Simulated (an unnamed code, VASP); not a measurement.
## Al36N37 (start site: N_i (6-fold void)): VASP beside the unnamed code

Aim: how closely do two programs agree when they are given the same cell, functional and k mesh? The cell is taken from a series of runs on this material, whose earlier steps may have relaxed, scaled, displaced or heated it; both programs get it as it stands.

Method: plane waves, with VASP 6.6.1 beside it; r2SCAN, in the unnamed code.

**1. Starting point**

The cell holds 73 atoms: 36 Al and 37 N. Cell: a = 9.320 Å, b = 9.320 Å, c = 9.956 Å, α = 90.0°, β = 90.0°, γ = 120.0°. It derives from AlN (AlN (P6_3mc)). Nearest the centre at fractional (0.768, 0.717, 0.095): N73 at 0.57 Å, Al33 at 1.57 Å, Al32 at 1.79 Å, Al36 at 1.79 Å, N71 at 2.02 Å, N66 at 2.13 Å, N70 at 2.13 Å, Al20 at 2.50 Å. The cell carries charge −2.

Coordinates:

```cif
data_structure
_symmetry_space_group_name_H-M 'P 1'
_symmetry_Int_Tables_number 1
_cell_length_a 9.3196
_cell_length_b 9.3196
_cell_length_c 9.9565
_cell_angle_alpha 90.000
_cell_angle_beta 90.000
_cell_angle_gamma 120.000
_cell_volume 748.91
loop_
_atom_site_label
_atom_site_type_symbol
_atom_site_fract_x
_atom_site_fract_y
_atom_site_fract_z
_atom_site_occupancy
Al1 Al 0.21714 0.10715 0.24716 1
Al2 Al 0.11469 0.22502 0.50381 1
Al3 Al 0.22274 0.10989 0.74925 1
Al4 Al 0.11588 0.22675 0.99988 1
Al5 Al 0.22510 0.44598 0.25167 1
Al6 Al 0.11466 0.55659 0.50380 1
Al7 Al 0.22910 0.44802 0.75542 1
Al8 Al 0.11585 0.55615 0.99991 1
Al9 Al 0.21713 0.77680 0.24717 1
Al10 Al 0.10687 0.88687 0.49365 1
Al11 Al 0.22279 0.77977 0.74928 1
Al12 Al 0.11016 0.88854 0.99633 1
Al13 Al 0.55783 0.11245 0.24775 1
Al14 Al 0.44302 0.21978 0.49752 1
Al15 Al 0.55531 0.11116 0.75115 1
Al16 Al 0.44347 0.22031 0.99820 1
Al17 Al 0.55711 0.44195 0.25092 1
Al18 Al 0.44616 0.55661 0.49855 1
Al19 Al 0.55677 0.44208 0.74442 1
Al20 Al 0.47954 0.57335 0.00477 1
Al21 Al 0.55699 0.78236 0.25124 1
Al22 Al 0.44300 0.89033 0.49766 1
Al23 Al 0.55670 0.78156 0.74447 1
Al24 Al 0.44344 0.89020 0.99824 1
Al25 Al 0.89661 0.12525 0.25824 1
Al26 Al 0.77873 0.22288 0.50583 1
Al27 Al 0.89010 0.10998 0.75171 1
Al28 Al 0.78074 0.22388 0.00081 1
Al29 Al 0.89662 0.43818 0.25813 1
Al30 Al 0.77938 0.55476 0.49226 1
Al31 Al 0.89014 0.44701 0.75179 1
Al32 Al 0.77294 0.55304 0.00666 1
Al33 Al 0.86513 0.76593 0.23230 1
Al34 Al 0.77937 0.89157 0.49217 1
Al35 Al 0.88906 0.77789 0.74061 1
Al36 Al 0.77312 0.88689 0.00636 1
N37 N 0.22055 0.11067 0.43798 1
N38 N 0.11425 0.22600 0.19130 1
N39 N 0.22255 0.11076 0.93952 1
N40 N 0.11477 0.22461 0.69357 1
N41 N 0.22323 0.44529 0.44277 1
N42 N 0.11434 0.55472 0.19129 1
N43 N 0.23347 0.45056 0.94427 1
N44 N 0.11476 0.55659 0.69358 1
N45 N 0.22059 0.77726 0.43803 1
N46 N 0.10187 0.88402 0.18678 1
N47 N 0.22256 0.77924 0.93954 1
N48 N 0.11338 0.88988 0.68345 1
N49 N 0.55805 0.11276 0.43886 1
N50 N 0.44084 0.21838 0.18977 1
N51 N 0.55676 0.11214 0.94139 1
N52 N 0.44327 0.21837 0.68615 1
N53 N 0.55314 0.44160 0.44208 1
N54 N 0.44284 0.55483 0.20025 1
N55 N 0.55178 0.42930 0.92858 1
N56 N 0.44752 0.55698 0.68805 1
N57 N 0.55300 0.77904 0.44238 1
N58 N 0.44077 0.88897 0.18972 1
N59 N 0.55171 0.78976 0.92875 1
N60 N 0.44331 0.89141 0.68622 1
N61 N 0.89471 0.11990 0.44788 1
N62 N 0.78046 0.22341 0.19103 1
N63 N 0.89179 0.11285 0.94183 1
N64 N 0.77816 0.22229 0.69492 1
N65 N 0.89461 0.44232 0.44770 1
N66 N 0.78005 0.53145 0.21094 1
N67 N 0.89190 0.44649 0.94192 1
N68 N 0.77921 0.55417 0.68376 1
N69 N 0.88562 0.77644 0.43481 1
N70 N 0.78023 0.91499 0.21172 1
N71 N 0.90256 0.78503 0.92350 1
N72 N 0.77917 0.89129 0.68387 1
N73 N 0.70084 0.68419 0.07702 1
```

**2. The unnamed code: single point, r2SCAN**

The unnamed code runs on its PAW soft_1 files.

A single point takes one fixed geometry, so differences don't come from the geometry; what else differs is listed under the comparison.

input.yaml reads:

```yaml
crystal:
  checkpoint: "../qm2_M1.relax.run"
  host: checkpoint
total_charge: -2
basis:
  ecutwfc: 500
  xc_grid: 2
hamiltonian:
  xc: r2scan
  pseudopotentials: { kind: paw, paw: { folder: soft_1 } }
kpoints:
  mp_grid: { grid: [2, 2, 2], shift: [0.5, 0.5, 0.5] }
magnetization:
  spin_polarized: true
  initial_magnetization: 1
  spin_locking: { lock_magnetization: hard }
scf:
  occupations: { method: fermi_dirac, width: 0.01 }
  max_iter: 80
output:
  forces: true
  eigenvalues: true
  charged_corrections:
    epsilon: [4.49, 4.49, 4.72]
    static_epsilon: [8.15, 8.15, 9.65]
    defect_position: [0.768304, 0.717485, 0.095]
  eigenstates: { localisation: true }
  populations: true
  efg: {}
checkpoint:
  read: "../qm2_M1.relax.run"
  write: "../qm2_M1.point.run"
  compress: false
  write_wavefunctions: false
  write_every: 100000
```

On the command line:

```bash
$ dft run input.yaml --threads 4 --pin off --max-ram 15073MiB --backend cpu --events-out ev --progress --plain --runs-dir out
```

Numbers of over 12 decimals in the logs are rounded to 6 here.

What it wrote:

```text
Warning: This run holds its total moment fixed (magnetization.spin_locking.lock_magnetization: hard) and mixes its density by anderson or broyden (scf.mixing.algorithm, typed or taken by auto). Slabs with a fixed moment have converged under broyden above another state at the same moment, at the default mixing steps and at smaller ones, and under scf.lower_state_search: standard, light or off a state that such a mixer [...]
crystal.checkpoint: the structure is that of <dir>, a `relax` run, at its step 11: its result, under r2scan at a charge of -2 e; 73 atoms read, 0 with a starting moment; crystal.structure_sha256 for this input is
Engine: dft, aarch64-unknown-linux-gnu
Pseudopotentials: kind: paw
Pseudopotential: Al, paw, valence charge 3, recommended cutoff 500 eV (meta_gga), soft_1/Al.paw
Pseudopotential: N, paw, valence charge 5, recommended cutoff 500 eV (meta_gga), soft_1/N.paw
Functional definition: r2SCAN
  parameter k0 = 0.174
  parameter k1 = 0.065
  parameter a1 = 4.9479
  exchange = r2scan_x(k0 = k0, k1 = k1, a1 = a1)
  correlation = r2scan_c
Crystal: 73 atoms, lattice volume = 748.907 Å³
Basis set: ecut = 500 eV, 18913 PW (Γ), exchange–correlation on 144×144×150 points (8 copies of the dense FFT grid, shifted against one another)
Bands: 221, of which v1, the nominal top of the filled ones, is band 148 counted from 1 (147 counted from 0)
Symmetry: 1 space group operations
Space group: P1 (ITA 1), of the structure as read, at distance tolerance 9.1e-5 Å
Magnetic group: BNS 1.1 (UNI 1), of the structure as read, at distance tolerance 9.1e-5 Å
k-points: 4 of 8 (time reversal used)
Non-local potential: Al, projectors of the file, l = 0: 2, l = 1: 2, l = 2: 1
Non-local potential: N, projectors of the file, l = 0: 2, l = 1: 2, l = 2: 1
PAW form: soft (Blöchl's): semilocal exchange-correlation on the pseudo side does not see the compensation charge
PAW frozen core: Al, regenerated for the run's functional (the file was generated under x = pbe(κ = 0.804, μ = 0.219515), c = pbe(β = 0.066725))
PAW frozen core: N, regenerated for the run's functional (the file was generated under x = pbe(κ = 0.804, μ = 0.219515), c = pbe(β = 0.066725))
PAW one-centre angular grid: Al, 302 points (default); XC on 160 Gauss nodes
PAW one-centre angular grid: N, 302 points (default); XC on 160 Gauss nodes
Initial density: read from a saved state, or passed on in memory by an earlier SCF of this step, an earlier step, the calling program or the single point that the run made first
Stability of the state it starts from, as read at its close in the collinear treatment: not read, because the mixer in use, unlike msr1, does not test its closes by its own steps (another_mixer); its run was given moments
Starting moments: Σ|m| = 1 μB on 73 of 73 sites; this step starts from the density that it was given
Initial wavefunctions: pseudopotential atomic-orbital guess — the wavefunctions supplied were not used: k-point sampling differs
Functional: x = r2scan, c = r2scan; τ floored in thin density (d = 2e-4 eV/Å³)
iter 1 solved again at ethr=4.50e-6 eV; its pass at ethr=3.10e-3 eV (dr2=1.33e-2 eV) is discarded
SCF iter   1: F=—  HF=-33784.372841 eV  |F-HF|=—  |Δ(HF+E_count)|=         —  Δρ=7.97e-4 (↑7.51e-4 ↓7.97e-4)  dr2=1.14e-2  dr2_τ=2.19e-4  dr2_m=9.32e-5  M=1.000 μB ∫|m|=1.165 μB  β_m=1.20  ethr=4.50e-6  ⟨swp⟩=11.4  Hψ=12839  notcnv=0  defer=1
preconditioner: auto → Resta (q_TF=auto, 2.336 Å⁻¹)  ε∞=3.7  [insulator: Δε(μ)=1.872 eV  Ē_g=14.170 eV  σ=0.010 eV  W_gap=1.00  n_scr=162 (ndim 8)  ℏωp=23.3 eV  f_vac=0.000  D(μ)=0.00/eV (n_scr^D=0)  ε∞_Penn≈3.7]
spin=Collinear: Resta preconditioning applied to the charge; magnetization (m = ρ↑ − ρ↓) channel mixes plain (no charge-response kernel on spin).
SCF iter   2: F=—  HF=-33784.372368 eV  |F-HF|=—  |Δ(HF+E_count)|=   4.73e-4  Δρ=5.21e-4 (↑5.06e-4 ↓5.21e-4)  dr2=4.15e-3  dr2_τ=3.51e-5  dr2_m=1.08e-5  M=1.000 μB ∫|m|=1.164 μB  β_m=1.20  ethr=3.86e-6  ⟨swp⟩=1.8  Hψ=2572  notcnv=0  defer=1  κ⁻¹=1.0e0(r=1)
SCF iter   3: F=—  HF=-33784.372670 eV  |F-HF|=—  |Δ(HF+E_count)|=   3.02e-4  Δρ=2.63e-4 (↑2.63e-4 ↓2.60e-4)  dr2=8.93e-4  dr2_τ=7.15e-6  dr2_m=2.93e-7  M=1.000 μB ∫|m|=1.163 μB  β_m=1.20  ethr=1.41e-6  ⟨swp⟩=2.4  Hψ=2637  notcnv=0  defer=1  κ⁻¹=6.8e-2(r=2)
[...]
k-point 1 ↑: bands = [... 144 lower, 7.0436, 8.3855, 8.5445, 8.7554, 12.9111, 12.9310, 13.0214, 13.1831, ... 69 higher]
  k-point 2 ↑: bands = [... 144 lower, 7.0153, 8.4033, 8.5245, 8.6931, 12.5009, 12.8378, 13.0896, 13.1145, ... 69 higher]
  k-point 3 ↓: bands = [... 144 lower, 7.0547, 8.6358, 8.7534, 10.6368, 12.5084, 12.8465, 13.0301, 13.1143, ... 69 higher]
--- Löwdin populations: 73 sites ---
  site symbol       q [e]    m [muB]
     0     Al      1.8796    -0.0000
     1     Al      1.8766     0.0001
     2      N      6.0797     0.0005
     3      N      6.0844     0.0023
     4     Al      1.8776    -0.0006
     5     Al      1.8835    -0.0001
     6      N      6.0841     0.0028
     7      N      6.0792     0.0001
     8     Al      1.8789     0.0093
     9     Al      1.8766     0.0001
    10      N      6.0863     0.0032
    11      N      6.0846     0.0024
    12     Al      1.8850    -0.0001
    13     Al      1.8832    -0.0001
    14      N      6.0603    -0.0004
    15      N      6.0791     0.0001
    16     Al      1.8796    -0.0001
    17     Al      1.8860     0.0011
    18      N      6.0797     0.0005
    19      N      6.0641    -0.0013
    20     Al      1.8777    -0.0006
    21     Al      1.8967     0.0029
    22      N      6.0844     0.0028
    23      N      6.0799     0.0139
[...]
65     Al      1.8744    -0.0002
    66      N      6.0722    -0.0006
    67      N      6.0782     0.0238
    68     Al      1.8890     0.0035
    69     Al      1.8856    -0.0143
    70      N      6.0018     0.2091
    71      N      6.0807    -0.0004
    72      N      5.9190     0.6736
  spilling = 0.008773 (of n_electrons = 295.000000)
```

Wall time 3.2 min (4 threads of Arm Neoverse V1, shared host); peak memory 4.6 GiB.

In the SCF lines HF is the Harris–Foulkes energy and dr2 the Hartree energy of the density residual, in eV; the loop may stop once dr2 is under the threshold and the program's other checks hold. Hψ counts applications of the Hamiltonian.

**3. VASP: single point, r2SCAN**

The same cell, functional, mesh and smearing now go to VASP, with its own data sets.

Lines of VASP's logs that name or quote its potential files are left out.

INCAR reads:

```
SYSTEM = Al36N37
PREC = Accurate
ENCUT = 580
EDIFF = 1E-06
NELM = 200
ISMEAR = -1
SIGMA = 0.01
LREAL = Auto
ALGO = Normal
METAGGA = R2SCAN
LASPH = .TRUE.
NELECT = 295
NBANDS = 200
ISPIN = 2
MAGMOM = -0 0 -0 -0 0 0 -0 -0 -0 0 -0 0 -0 -0 0 0 -0 0 -0 -0 -0 -0 -0 0 0 -0 0 -0 0 -0 0 0 -0 -0 0 0 0 0 0 0 0 0 -0 0 0 -0 0 0.01 -0 -0 0 -0 -0 0.07 -0 0 -0 -0 -0 -0 0 0 -0 0 0 0.02 -0 -0 -0 0.02 0.16 -0 0.47
LORBIT = 11
LWAVE = .FALSE.
LCHARG = .FALSE.
ISIF = 2
ISYM = 0
NUPDOWN = 1
GGA_COMPAT = .FALSE.
LMIXTAU = .TRUE.
KPAR = 4
```

POSCAR reads:

```
Al36N37
1.0
    9.3195655359      0.0000000860      0.0000000000
   -4.6597828424      8.0709804634      0.0000000000
    0.0000000000      0.0000000000      9.9564777190
Al N
36 37
Direct
    0.2171408919      0.1071487954      0.2471611105
    0.1146918847      0.2250176232      0.5038098962
    0.2227372545      0.1098884262      0.7492491311
    0.1158833272      0.2267484412      0.9998827115
    0.2250979023      0.4459834175      0.2516666041
    0.1146616713      0.5565885274      0.5037966783
    0.2290959280      0.4480212144      0.7554208970
    0.1158492585      0.5561541213      0.9999135930
    0.2171338247      0.7768042258      0.2471732338
    0.1068716015      0.8868687062      0.4936512151
    0.2227925625      0.7797661325      0.7492831947
    0.1101598716      0.8885364293      0.9963330473
    0.5578333039      0.1124518076      0.2477513531
    0.4430247544      0.2197824237      0.4975208641
    0.5553067306      0.1111567948      0.7511547007
    0.4434707505      0.2203074216      0.9981982739
    0.5571107405      0.4419478521      0.2509197521
    0.4461610474      0.5566063842      0.4985484046
    0.5567706545      0.4420831528      0.7444212729
    0.4795368222      0.5733456190      0.0047709473
    0.5569886882      0.7823631515      0.2512377938
    0.4429972156      0.8903283952      0.4976609877
    0.5566969910      0.7815617795      0.7444724716
    0.4434436411      0.8901984579      0.9982368883
    0.8966114848      0.1252513053      0.2582418705
    0.7787295160      0.2228820418      0.5058315815
    0.8900988387      0.1099803655      0.7517147150
    0.7807402423      0.2238818306      0.0008086373
    0.8966151165      0.4381814955      0.2581293794
    0.7793805094      0.5547593982      0.4922609478
    0.8901430886      0.4470087434      0.7517942825
    0.7729434554      0.5530430877      0.0066580634
    0.8651255293      0.7659269456      0.2322993233
    0.7793721372      0.8915653141      0.4921694432
    0.8890628950      0.7778919815      0.7406117067
    0.7731177024      0.8868933599      0.0063582244
    0.2205509601      0.1106693244      0.4379773575
    0.1142527641      0.2259964656      0.1913039743
    0.2225460741      0.1107582825      0.9395180492
    0.1147678340      0.2246108077      0.6935662210
    0.2232299570      0.4452870994      0.4427725506
    0.1143381541      0.5547229011      0.1912855907
    0.2334687446      0.4505562842      0.9442743554
    0.1147647031      0.5565872511      0.6935842626
    0.2205873846      0.7772598588      0.4380257966
    0.1018733897      0.8840222575      0.1867774535
    0.2225553856      0.7792388189      0.9395370976
    0.1133781900      0.8898795643      0.6834529392
    0.5580499280      0.1127617622      0.4388565001
    0.4408432596      0.2183832758      0.1897693508
    0.5567635414      0.1121379829      0.9413905715
    0.4432654104      0.2183682364      0.6861502723
    0.5531379057      0.4415965578      0.4420781334
    0.4428445562      0.5548279655      0.2002479436
    0.5517802239      0.4293036176      0.9285790120
    0.4475186024      0.5569844733      0.6880453885
    0.5530035486      0.7790393651      0.4423819130
    0.4407680879      0.8889650543      0.1897237599
    0.5517085868      0.7897581205      0.9287529025
    0.4433108068      0.8914086786      0.6862222694
    0.8947119222      0.1198953024      0.4478768863
    0.7804592003      0.2234112014      0.1910272897
    0.8917884798      0.1128483292      0.9418282213
    0.7781580327      0.2222931265      0.6949174441
    0.8946140032      0.4423191889      0.4477048901
    0.7800530327      0.5314494467      0.2109377841
    0.8918989031      0.4464875922      0.9419211923
    0.7792082923      0.5541699934      0.6837565541
    0.8856237435      0.7764351469      0.4348127220
    0.7802275189      0.9149908281      0.2117243937
    0.9025558200      0.7850301343      0.9235006887
    0.7791749828      0.8912941441      0.6838696277
    0.7008369404      0.6841905904      0.0770212500
```

KPOINTS reads:

```
Points of the shifted mesh
8
Reciprocal
 0.2500000000  0.2500000000  0.2500000000 1
 0.2500000000  0.2500000000  0.7500000000 1
 0.2500000000  0.7500000000  0.2500000000 1
 0.2500000000  0.7500000000  0.7500000000 1
 0.7500000000  0.2500000000  0.2500000000 1
 0.7500000000  0.2500000000  0.7500000000 1
 0.7500000000  0.7500000000  0.2500000000 1
 0.7500000000  0.7500000000  0.7500000000 1
```

Potentials, in the order of the species: Al and N (PBE family, release 64).

On the command line:

```bash
$ mpirun -np 8 vasp_std
```

What it wrote:

```text
[banner, memory and clock lines left out]
running    8 mpi-ranks, on    1 nodes
[...]
|                                                                             |
|           W    W    AA    RRRRR   N    N  II  N    N   GGGG   !!!           |
|           W    W   A  A   R    R  NN   N  II  NN   N  G    G  !!!           |
|           W    W  A    A  R    R  N N  N  II  N N  N  G       !!!           |
|           W WW W  AAAAAA  RRRRR   N  N N  II  N  N N  G  GGG   !            |
|           WW  WW  A    A  R   R   N   NN  II  N   NN  G    G                |
|           W    W  A    A  R    R  N    N  II  N    N   GGGG   !!!           |
|                                                                             |
|     For optimal performance we recommend to set                             |
|       NCORE = 2 up to number-of-cores-per-socket                            |
|     NCORE specifies how many cores store one orbital (NPAR=cpu/NCORE).      |
|     This setting can greatly improve the performance of VASP for DFT.       |
[...]
DAV:   5    -0.840346337887E+03   -0.45938E-01   -0.45885E-01  7864   0.158E+00BRMIX: very serious problems
 the old and the new charge density differ
 old charge density:   293.00000 new  295.00000
BRMIX: very serious problems
 the old and the new charge density differ
 old charge density:   293.00000 new  295.00000
BRMIX: very serious problems
 the old and the new charge density differ
 old charge density:   293.00000 new  295.00000
BRMIX: very serious problems
 the old and the new charge density differ
 old charge density:   293.00000 new  295.00000
    0.544E+01
DAV:   6    -0.705110426332E+03    0.13524E+03   -0.30983E+02  7360   0.339E+01    0.240E+01
DAV:   7    -0.677837976218E+03    0.27272E+02   -0.14881E+01  7456   0.108E+01    0.136E+01
DAV:   8    -0.704973138060E+03   -0.27135E+02   -0.11178E+01  6736   0.103E+01    0.806E+00
DAV:   9    -0.669832583825E+03    0.35141E+02   -0.10115E+01  6656   0.855E+00    0.225E+00
[...]
DAV:  21    -0.677518760658E+03    0.26274E-05   -0.52287E-06  6672   0.890E-03    0.473E-03
DAV:  22    -0.677518766054E+03   -0.53961E-05   -0.34523E-06  5832   0.629E-03    0.198E-03
DAV:  23    -0.677518766610E+03   -0.55584E-06   -0.37362E-07  3944   0.200E-03
   1 F= -.67751877E+03 E0= -.67751877E+03  d E =-.581729E-11  mag=     1.0000
```

From OUTCAR (step 3):

```text
  FREE ENERGIE OF THE ION-ELECTRON SYSTEM (eV)
  ---------------------------------------------------
  free  energy   TOTEN  =      -677.5187666100 eV

  energy  without entropy=     -677.5187666100  energy(sigma->0) =     -677.51876661

 magnetization (x)
# of ion       s       p       d       tot
------------------------------------------
    1       -0.000  -0.000   0.000  -0.000
    2       -0.000   0.000   0.000   0.000
    3       -0.000  -0.000   0.000  -0.000
    4       -0.000  -0.000   0.000  -0.000
    5        0.004   0.007   0.000   0.011
    6       -0.000   0.000   0.000   0.000
    7       -0.000  -0.000   0.000  -0.000
    8       -0.000  -0.000   0.000  -0.000
    9       -0.000  -0.000   0.000  -0.000
   10        0.000   0.001   0.000   0.001
   11       -0.000  -0.000   0.000  -0.000
   12        0.000   0.002   0.000   0.002
   13       -0.000  -0.000   0.000  -0.000
[...]
--------------------------------------------------
tot          0.048   0.717   0.000   0.765
```

The cell is charged against a uniform background.

The run ends at a pressure of 7.31 GPa, with forces up to 0.072 eV/Å.

**4. Differences**

Known differences besides the potentials themselves: VASP starts from the moments at which the unnamed code ended; VASP keeps PBE cores, the unnamed code makes them for the functional; the cutoff is 500 eV in the unnamed code and 580 eV in VASP (PREC = Accurate, projectors in real space); site moments are counted in spheres of each program's own size. Total energies have different zeros and are not compared.

Compared:

```
                             quantity  unnamed  VASP  difference
total moment, fixed by the input (μB)    1.00  1.00        0.00
                   moment on N73 (μB)    0.47  0.47        0.00
                   moment on N71 (μB)    0.16  0.16       +0.01
                   moment on N54 (μB)    0.07  0.07        0.00
```

Forces on 7 of the 73 atoms, those with the largest forces and the largest differences (eV/Å; atoms numbered as in POSCAR):

```
atom        unnamed x, y, z           VASP x, y, z
Al36  -0.037, 0.041, -0.008  -0.042, 0.056, -0.017
 N63   0.056, -0.015, 0.026   0.058, -0.007, 0.026
 N65   0.051, -0.031, 0.038   0.050, -0.030, 0.033
 N66   -0.039, 0.004, 0.043   -0.058, 0.014, 0.032
 N68   -0.045, 0.027, 0.035   -0.046, 0.028, 0.030
 N70   -0.062, 0.039, 0.033   -0.063, 0.019, 0.021
 N73  0.071, -0.028, -0.030   0.058, -0.036, 0.004
```

The forces differ by 5.5 meV/Å r.m.s., which is 19.9 % of the r.m.s. force of 0.027 eV/Å (both taken over all components). The cell carries a charge of -2 e against a uniform background, so its pressure also hangs on how the neutralising background is counted, and in a defect's cell a gap may be the spacing between its levels.

**5. Summary of results**

```
difference in moment on N71 (single point, r2SCAN) : 0.0050 μB
```

In words: The difference in moment on N71 is 0.0050 μB (single point, r2SCAN). How closely two codes agree says nothing of how well the functional describes the real material.

[Lines on the potential files, build, host, timing and source positions are cut from VASP's logs without a mark.]

[Logs are printed without paths, hosts, clocks, repeated set-up lines and the standing remarks that a program may print on its own settings, such as how far it seeks lower states.]

[Hosts, paths, dates, database ids (printed as entryN), source tags and the programs' standing remarks are cut or masked in the printed files.]

[VASP runs that did not converge can be left out without a line of their own.]
